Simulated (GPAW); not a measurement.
Crystal: GaSb.

```
Sb Ga
1.0
     0.00000    3.05900    3.05900
     3.05900    0.00000    3.05900
     3.05900    3.05900    0.00000
Sb Ga
1 1
Direct
  0.75000 0.75000 0.75000
  0.00000 0.00000 0.00000
```

```yaml
Program: GPAW 26.7.0
Task: relaxation of cell and atoms
Functional: PBE
Potentials_or_basis: GPAW PAW data sets (gpaw-data 1.2.1)
Cutoff: 600 eV
Basis: pw
k_mesh: 8 × 8 × 8
Occupations: fermi-dirac, width 0.05 eV
Spin: no spin polarisation
```

At the start: pressure 2.3 GPa; volume 28.62 Å³/atom.

Task: Where does the relaxation end?

Result: Over 5 steps the energy falls by 9.7 meV/atom and the volume is 30.11 Å³/atom (+5.2 %); space group F-43m (No. 216, to 0.05 Å).

Step by step:
```
step  energy change (eV)  largest force (eV/Å)  pressure (GPa)  volume (Å³)
   1              0.0000                0.0000            2.35        57.25
   2             -0.0049                0.0000            2.00        57.61
   3             -0.0122                0.0000            1.39        58.29
   4             -0.0179                0.0000            0.61        59.20
   5             -0.0193                0.0000           -0.19        60.23
```

Final structure:
```
CELL_PARAMETERS angstrom
0.00000 3.11112 3.11112
3.11112 0.00000 3.11112
3.11112 3.11112 0.00000
ATOMIC_POSITIONS crystal
Sb 0.75000 0.75000 0.75000
Ga 0.00000 0.00000 0.00000
```

Caveat: the real-space grid changes only in steps as the cell moves.

The PBE cell relaxation behind this (2 atoms in its input) took 58 s on one thread of Arm Neoverse V2. The host was shared with other jobs.
